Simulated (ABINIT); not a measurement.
# BaFeO3 (Pm-3m) in ABINIT: settings compared, part 2 of 2

ABINIT 10.8.3 (patched build). Earlier steps stand in the parts before.

### 3 Single point, PBE, collinear spin, ferromagnetic start

Contents of run.abi:

```
# Pseudopotentials
pp_dirpath "./"
pseudos "Ba.GGA_PBE-JTH.xml, Fe.GGA_PBE-JTH.xml, O.GGA_PBE-JTH.xml"

# Structure
acell 3*1.0 Angstrom
rprim
     4.0200000000     0.0000000000     0.0000000000
     0.0000000000     4.0200000000     0.0000000000
     0.0000000000     0.0000000000     4.0200000000
ntypat 3
znucl 56 26 8
natom 5
typat 1 2 3 3 3
xcart
     0.0000000000     0.0000000000     0.0000000000
     2.0100000000     2.0100000000     2.0100000000
     2.0100000000     0.0000000000     2.0100000000
     0.0000000000     2.0100000000     2.0100000000
     2.0100000000     2.0100000000     0.0000000000 Angstrom

# Plane-wave basis
ecut 26.0
pawecutdg 48.0
pawxcdev 0

# k points
kptopt 1
ngkpt 7 7 7
nshiftk 1
shiftk 0.0 0.0 0.0

# Exchange and correlation
ixc 11

# Bands and occupations
nband 28
occopt 3
tsmear 0.05 eV

# Spin
nsppol 2
spinat
     0.0000000000     0.0000000000     0.0000000000
     0.0000000000     0.0000000000     5.0000000000
     0.0000000000     0.0000000000     0.0000000000
     0.0000000000     0.0000000000     0.0000000000
     0.0000000000     0.0000000000     0.0000000000

# SCF cycle
nstep 100
tolvrs 1.0e-9

# Output
iomode 3
prtwf 0
prtden 0
prteig 0
prtebands 0
enunit 2
```

Potentials or basis: JTH PAW PBE v2.0.

The run is started by

```
> abinit run.abi > log 2>&1
```

run.abo:

```text
.Version 10.8.3 of ABINIT
 Symmetries : space group Pm -3 m (#221); Bravais cP (primitive cubic)
================================================================================
 Values of the parameters that define the memory need of the present run
     intxc =       0    ionmov =       0      iscf =      17    lmnmax =      18
     lnmax =       6     mgfft =      36  mpssoang =       3    mqgrid =    3001
     natom =       5  nloc_mem =       2    nspden =       2   nspinor =       1
    nsppol =       2      nsym =      48    n1xccc =       1    ntypat =       3
    occopt =       3   xclevel =       2
       mpw =        2790          nfft =       46656          nkpt =          20
 PAW method is used; the additional fine FFT grid is defined by:
   mgfftf=        48    nfftf =    110592
================================================================================
================================================================================

--------------------------------------------------------------------------------
------------- Echo of variables that govern the present computation ------------
--------------------------------------------------------------------------------
 -outvars: echo values of preprocessed input variables --------
            acell      1.8897261259E+00  1.8897261259E+00  1.8897261259E+00 Bohr
              amu      1.37327000E+02  5.58470000E+01  1.59994000E+01
             ecut      2.60000000E+01 Hartree
           enunit           2
              ixc          11
         kptrlatt        7    0    0      0    7    0      0    0    7
          kptrlen      5.31768932E+01
            natom           5
            nband          28
            ngfft          36      36      36
          ngfftdg          48      48      48
             nkpt          20
           nspden           2
           nsppol           2
            nstep         100
             nsym          48
           ntypat           3
           occopt           3
        pawecutdg      4.80000000E+01 Hartree
         pawxcdev           0
           prtden           0
        prtebands           0
           prteig           0
            prtwf           0
            rprim      4.0200000000E+00  0.0000000000E+00  0.0000000000E+00
                       0.0000000000E+00  4.0200000000E+00  0.0000000000E+00
                       0.0000000000E+00  0.0000000000E+00  4.0200000000E+00
[... 272 lines left out ...]
iteration_state     : {dtset: 1, }
comment             : Components of total free energy in Hartree
kinetic             :  4.36510531210862E+01
hartree             :  5.46202745358823E+01
xc                  : -2.18477525247868E+01
Ewald energy        : -1.29261074049577E+02
psp_core            :  1.06929901174605E+01
local_psp           : -1.49660443580010E+02
PAW spherical_terms : -7.02740103051785E+00
internal            : -1.98832353410463E+02
'-kT*entropy'       : -1.40872981925494E-04
total_energy        : -1.98832494283445E+02
total_energy_eV     : -5.41050780019863E+03
...

--- !EnergyTermsDC
iteration_state     : {dtset: 1, }
comment             : '"Double-counting" decomposition of free energy'
band_energy         : -2.21675455217894E+01
Ewald energy        : -1.29261074049577E+02
psp_core            :  1.06929901174605E+01
xc_dc               : -5.23187866372406E+01
PAW spherical_terms : -5.77794149653695E+00
internal            : -1.98832357587683E+02
'-kT*entropy'       : -1.40872981925494E-04
total_energy_dc     : -1.98832498460665E+02
total_energy_dc_eV  : -5.41050791386659E+03
...

--- !EnergyTermsWithPAWCore
iteration_state     : {dtset: 1, }
comment             : 'Components of total free energy, including PAW core contributions'
Total energy        : -9.63431661952489E+03
Total energy DC     : -9.63431662370211E+03
Total energy (eV)   : -2.62163110749966E+05
Total energy DC (eV): -2.62163110863634E+05
...

 Cartesian components of stress tensor (hartree/bohr^3)
  sigma(1 1)=  1.79819703E-04  sigma(3 2)=  0.00000000E+00
  sigma(2 2)=  1.79819703E-04  sigma(3 1)=  0.00000000E+00
  sigma(3 3)=  1.79819703E-04  sigma(2 1)=  0.00000000E+00

-Cartesian components of stress tensor (GPa)         [Pressure= -5.2905E+00 GPa]
- sigma(1 1)=  5.29047833E+00  sigma(3 2)=  0.00000000E+00
- sigma(2 2)=  5.29047833E+00  sigma(3 1)=  0.00000000E+00
- sigma(3 3)=  5.29047833E+00  sigma(2 1)=  0.00000000E+00

== END DATASET(S) ==============================================================
================================================================================

 -outvars: echo values of variables after computation  --------
            acell      1.8897261259E+00  1.8897261259E+00  1.8897261259E+00 Bohr
           etotal     -1.9883249846E+02
            fcart     -0.0000000000E+00 -0.0000000000E+00 -0.0000000000E+00
                      -0.0000000000E+00 -0.0000000000E+00 -0.0000000000E+00
                      -0.0000000000E+00 -0.0000000000E+00 -0.0000000000E+00
                      -0.0000000000E+00 -0.0000000000E+00 -0.0000000000E+00
                      -0.0000000000E+00 -0.0000000000E+00 -0.0000000000E+00
            rprim      4.0200000000E+00  0.0000000000E+00  0.0000000000E+00
                       0.0000000000E+00  4.0200000000E+00  0.0000000000E+00
                       0.0000000000E+00  0.0000000000E+00  4.0200000000E+00
           strten      1.7981970337E-04  1.7981970337E-04  1.7981970337E-04
                       0.0000000000E+00  0.0000000000E+00  0.0000000000E+00
           xangst      0.0000000000E+00  0.0000000000E+00  0.0000000000E+00
                       2.0100000000E+00  2.0100000000E+00  2.0100000000E+00
                       2.0100000000E+00  0.0000000000E+00  2.0100000000E+00
                       0.0000000000E+00  2.0100000000E+00  2.0100000000E+00
                       2.0100000000E+00  2.0100000000E+00  0.0000000000E+00
             xred      0.0000000000E+00  0.0000000000E+00  0.0000000000E+00
                       5.0000000000E-01  5.0000000000E-01  5.0000000000E-01
                       5.0000000000E-01  0.0000000000E+00  5.0000000000E-01
                       0.0000000000E+00  5.0000000000E-01  5.0000000000E-01
                       5.0000000000E-01  5.0000000000E-01  0.0000000000E+00
 Calculation completed.
```

Results:

| Item | Value |
| --- | --- |
| Free energy | -5410.5079 eV |
| Pressure | -5.3 GPa |
| Band gap on the k mesh | none (metal or under the smearing width) |
| Net moment | 3.86 μB per cell |
| Site moments | Ba +0.01; Fe +3.18; O +0.16 μB |
| Valence electrons inside the program's atomic spheres | Ba 6.54; Fe 14.09; O 4.47 |

Caveat: this set's barium file shifts pressures by 1.5 GPa and gaps by 0.1 eV against other sets; a cell with one magnetic atom can't hold antiferromagnetic order, which such compounds often take; semilocal functionals often make such compounds metallic where correlation or magnetic order opens a gap, which also shifts bond lengths.

### 4 Single point, PBE, collinear spin, ferromagnetic start

Contents of run.abi:

```
pp_dirpath "./"
pseudos "Ba.GGA_PBE-JTH.xml, Fe.GGA_PBE-JTH.xml, O.GGA_PBE-JTH.xml"

acell 3*1.0 Angstrom
rprim
     4.0200000000     0.0000000000     0.0000000000
     0.0000000000     4.0200000000     0.0000000000
     0.0000000000     0.0000000000     4.0200000000
ntypat 3
znucl 56 26 8
natom 5
typat 1 2 3 3 3
xred
     0.0000000000     0.0000000000     0.0000000000
     0.5000000000     0.5000000000     0.5000000000
     0.5000000000     0.0000000000     0.5000000000
     0.0000000000     0.5000000000     0.5000000000
     0.5000000000     0.5000000000     0.0000000000

ecut 26.0
pawecutdg 48.0
pawxcdev 0

kptopt 1
ngkpt 7 7 7
nshiftk 1
shiftk 0.0 0.0 0.0

ixc 11

nband 28
occopt 3
tsmear 0.05 eV

nsppol 2
spinat
     0.0000000000     0.0000000000     0.0000000000
     0.0000000000     0.0000000000     5.0000000000
     0.0000000000     0.0000000000     0.0000000000
     0.0000000000     0.0000000000     0.0000000000
     0.0000000000     0.0000000000     0.0000000000

nstep 100
tolvrs 1.0e-9

iomode 3
prtwf 0
prteig 0
prtebands 0
prtden 1
prtvha 1
prtvclmb 1
prtpot 1
```

Potentials or basis: JTH PAW PBE v2.0.

The run is started by

```
> abinit run.abi > log 2>&1
```

run.abo:

```text
.Version 10.8.3 of ABINIT
 Symmetries : space group Pm -3 m (#221); Bravais cP (primitive cubic)
================================================================================
 Values of the parameters that define the memory need of the present run
     intxc =       0    ionmov =       0      iscf =      17    lmnmax =      18
     lnmax =       6     mgfft =      36  mpssoang =       3    mqgrid =    3001
     natom =       5  nloc_mem =       2    nspden =       2   nspinor =       1
    nsppol =       2      nsym =      48    n1xccc =       1    ntypat =       3
    occopt =       3   xclevel =       2
       mpw =        2790          nfft =       46656          nkpt =          20
 PAW method is used; the additional fine FFT grid is defined by:
   mgfftf=        48    nfftf =    110592
================================================================================
================================================================================

--------------------------------------------------------------------------------
------------- Echo of variables that govern the present computation ------------
--------------------------------------------------------------------------------
 -outvars: echo values of preprocessed input variables --------
            acell      1.8897261259E+00  1.8897261259E+00  1.8897261259E+00 Bohr
              amu      1.37327000E+02  5.58470000E+01  1.59994000E+01
             ecut      2.60000000E+01 Hartree
              ixc          11
         kptrlatt        7    0    0      0    7    0      0    0    7
          kptrlen      5.31768932E+01
            natom           5
            nband          28
            ngfft          36      36      36
          ngfftdg          48      48      48
             nkpt          20
           nspden           2
           nsppol           2
            nstep         100
             nsym          48
           ntypat           3
           occopt           3
        pawecutdg      4.80000000E+01 Hartree
         pawxcdev           0
        prtebands           0
           prteig           0
           prtpot           1
         prtvclmb           1
           prtvha           1
            prtwf           0
            rprim      4.0200000000E+00  0.0000000000E+00  0.0000000000E+00
                       0.0000000000E+00  4.0200000000E+00  0.0000000000E+00
                       0.0000000000E+00  0.0000000000E+00  4.0200000000E+00
          spgroup         221
           spinat      0.0000000000E+00  0.0000000000E+00  0.0000000000E+00
                       0.0000000000E+00  0.0000000000E+00  5.0000000000E+00
                       0.0000000000E+00  0.0000000000E+00  0.0000000000E+00
                       0.0000000000E+00  0.0000000000E+00  0.0000000000E+00
                       0.0000000000E+00  0.0000000000E+00  0.0000000000E+00
           tolvrs      1.00000000E-09
           tsmear      1.83746611E-03 Hartree
            typat      1  2  3  3  3
           useylm           1
           xangst      0.0000000000E+00  0.0000000000E+00  0.0000000000E+00
                       2.0100000000E+00  2.0100000000E+00  2.0100000000E+00
                       2.0100000000E+00  0.0000000000E+00  2.0100000000E+00
                       0.0000000000E+00  2.0100000000E+00  2.0100000000E+00
                       2.0100000000E+00  2.0100000000E+00  0.0000000000E+00
            xcart      0.0000000000E+00  0.0000000000E+00  0.0000000000E+00
                       3.7983495131E+00  3.7983495131E+00  3.7983495131E+00
                       3.7983495131E+00  0.0000000000E+00  3.7983495131E+00
                       0.0000000000E+00  3.7983495131E+00  3.7983495131E+00
                       3.7983495131E+00  3.7983495131E+00  0.0000000000E+00
             xred      0.0000000000E+00  0.0000000000E+00  0.0000000000E+00
[... 197 lines left out ...]
    2     -0.00000000000000    -0.00000000000000    -0.00000000000000
    3     -0.00000000000000    -0.00000000000000    -0.00000000000000
    4     -0.00000000000000    -0.00000000000000    -0.00000000000000
    5     -0.00000000000000    -0.00000000000000    -0.00000000000000
 frms,max,avg= 0.0000000E+00 0.0000000E+00   0.000E+00  0.000E+00  0.000E+00 e/A
 length scales=  1.889726125908  1.889726125908  1.889726125908 bohr
              =  1.000000000000  1.000000000000  1.000000000000 angstroms
 Fermi (or HOMO) energy (hartree) =   0.14437   Average Vxc (hartree)=  -0.41224
 Magnetization (Bohr magneton)=  3.86495403E+00
 Total spin up =  2.39324770E+01   Total spin down =  2.00675230E+01
 Eigenvalues (hartree) for nkpt=  20  k points, SPIN UP:
 kpt#   1, nband= 28, wtk=  0.00292, kpt=  0.0000  0.0000  0.0000 (reduced coord)
  -3.17292   -1.92199   -1.92199   -1.92199   -0.77782   -0.50670   -0.47038   -0.47038
  -0.23320   -0.23320   -0.23320    0.01086    0.01086    0.01086    0.01174    0.01174
   0.01174    0.05217    0.05217    0.08397    0.08397    0.08397    0.11541    0.11541
   0.11541    0.32172    0.32172    0.36777
      occupation numbers for kpt#   1
   1.00000    1.00000    1.00000    1.00000    1.00000    1.00000    1.00000    1.00000
   1.00000    1.00000    1.00000    1.00000    1.00000    1.00000    1.00000    1.00000
   1.00000    1.00000    1.00000    1.00000    1.00000    1.00000    1.00000    1.00000
   1.00000    0.00000    0.00000    0.00000
 prteigrs : prtvol=0 or 1, do not print more k-points.

 Eigenvalues (hartree) for nkpt=  20  k points, SPIN DOWN:
 kpt#   1, nband= 28, wtk=  0.00292, kpt=  0.0000  0.0000  0.0000 (reduced coord)
  -3.03331   -1.78602   -1.78602   -1.78602   -0.77723   -0.49581   -0.45790   -0.45790
  -0.23223   -0.23223   -0.23223    0.01741    0.01741    0.01741    0.09889    0.09889
   0.09889    0.12696    0.12696    0.12696    0.13473    0.13473    0.13473    0.16434
   0.16434    0.32407    0.32407    0.38390
      occupation numbers for kpt#   1
   1.00000    1.00000    1.00000    1.00000    1.00000    1.00000    1.00000    1.00000
   1.00000    1.00000    1.00000    1.00000    1.00000    1.00000    1.00000    1.00000
   1.00000    0.99992    0.99992    0.99992    0.99476    0.99476    0.99476    0.00002
   0.00002    0.00000    0.00000    0.00000
 prteigrs : prtvol=0 or 1, do not print more k-points.

--- !EnergyTerms
iteration_state     : {dtset: 1, }
comment             : Components of total free energy in Hartree
kinetic             :  4.36510531210857E+01
hartree             :  5.46202745358834E+01
xc                  : -2.18477525247870E+01
Ewald energy        : -1.29261074049577E+02
psp_core            :  1.06929901174602E+01
local_psp           : -1.49660443580012E+02
PAW spherical_terms : -7.02740103051812E+00
internal            : -1.98832353410464E+02
'-kT*entropy'       : -1.40872981923857E-04
total_energy        : -1.98832494283446E+02
total_energy_eV     : -5.41050780019866E+03
...

--- !EnergyTermsDC
iteration_state     : {dtset: 1, }
comment             : '"Double-counting" decomposition of free energy'
band_energy         : -2.21675455217886E+01
Ewald energy        : -1.29261074049577E+02
psp_core            :  1.06929901174602E+01
xc_dc               : -5.23187866372416E+01
PAW spherical_terms : -5.77794149653681E+00
internal            : -1.98832357587684E+02
'-kT*entropy'       : -1.40872981923857E-04
total_energy_dc     : -1.98832498460666E+02
total_energy_dc_eV  : -5.41050791386660E+03
...

--- !EnergyTermsWithPAWCore
iteration_state     : {dtset: 1, }
comment             : 'Components of total free energy, including PAW core contributions'
Total energy        : -9.63431661952489E+03
Total energy DC     : -9.63431662370211E+03
Total energy (eV)   : -2.62163110749966E+05
Total energy DC (eV): -2.62163110863634E+05
...

 Cartesian components of stress tensor (hartree/bohr^3)
  sigma(1 1)=  1.79819703E-04  sigma(3 2)=  0.00000000E+00
  sigma(2 2)=  1.79819703E-04  sigma(3 1)=  0.00000000E+00
  sigma(3 3)=  1.79819703E-04  sigma(2 1)=  0.00000000E+00

-Cartesian components of stress tensor (GPa)         [Pressure= -5.2905E+00 GPa]
- sigma(1 1)=  5.29047833E+00  sigma(3 2)=  0.00000000E+00
- sigma(2 2)=  5.29047833E+00  sigma(3 1)=  0.00000000E+00
- sigma(3 3)=  5.29047833E+00  sigma(2 1)=  0.00000000E+00

== END DATASET(S) ==============================================================
================================================================================

 -outvars: echo values of variables after computation  --------
            acell      1.8897261259E+00  1.8897261259E+00  1.8897261259E+00 Bohr
           etotal     -1.9883249846E+02
            fcart     -0.0000000000E+00 -0.0000000000E+00 -0.0000000000E+00
                      -0.0000000000E+00 -0.0000000000E+00 -0.0000000000E+00
                      -0.0000000000E+00 -0.0000000000E+00 -0.0000000000E+00
                      -0.0000000000E+00 -0.0000000000E+00 -0.0000000000E+00
                      -0.0000000000E+00 -0.0000000000E+00 -0.0000000000E+00
            rprim      4.0200000000E+00  0.0000000000E+00  0.0000000000E+00
                       0.0000000000E+00  4.0200000000E+00  0.0000000000E+00
                       0.0000000000E+00  0.0000000000E+00  4.0200000000E+00
           strten      1.7981970336E-04  1.7981970336E-04  1.7981970336E-04
                       0.0000000000E+00  0.0000000000E+00  0.0000000000E+00
           xangst      0.0000000000E+00  0.0000000000E+00  0.0000000000E+00
                       2.0100000000E+00  2.0100000000E+00  2.0100000000E+00
                       2.0100000000E+00  0.0000000000E+00  2.0100000000E+00
                       0.0000000000E+00  2.0100000000E+00  2.0100000000E+00
                       2.0100000000E+00  2.0100000000E+00  0.0000000000E+00
             xred      0.0000000000E+00  0.0000000000E+00  0.0000000000E+00
                       5.0000000000E-01  5.0000000000E-01  5.0000000000E-01
                       5.0000000000E-01  0.0000000000E+00  5.0000000000E-01
                       0.0000000000E+00  5.0000000000E-01  5.0000000000E-01
                       5.0000000000E-01  5.0000000000E-01  0.0000000000E+00
 Calculation completed.
```

Results:

```
Free energy                                           : -5410.5079 eV
Pressure                                              : -5.3 GPa
Band gap on the k mesh                                : none (metal or under the smearing width)
Net moment                                            : 3.86 μB per cell
Site moments                                          : Ba +0.01; Fe +3.18; O +0.16 μB
Valence electrons inside the program's atomic spheres : Ba 6.54; Fe 14.09; O 4.47
```

Levels at points of the mesh, in eV from the Fermi level:
Spin up:
```tsv
k point	band 21	band 22	band 23	band 24	band 25	band 26	band 27	band 28
(0.00, 0.00, 0.00)	-1.64	-1.64	-0.79	-0.79	-0.79	4.83	4.83	6.08
```
Spin down:
| k point | band 16 | band 17 | band 18 | band 19 | band 20 | band 21 | band 22 | band 23 | band 24 | band 25 |
| --- | --- | --- | --- | --- | --- | --- | --- | --- | --- | --- |
| (0.00, 0.00, 0.00) | -1.24 | -1.24 | -0.47 | -0.47 | -0.47 | -0.26 | -0.26 | -0.26 | 0.54 | 0.54 |

Caveat: this set's barium file shifts pressures by 1.5 GPa and gaps by 0.1 eV against other sets; a cell with one magnetic atom can't hold antiferromagnetic order, which such compounds often take; semilocal functionals often make such compounds metallic where correlation or magnetic order opens a gap, which also shifts bond lengths. With open d or f shells a metallic result of PBE can be an artefact of self-interaction; +U or a hybrid may open a gap.
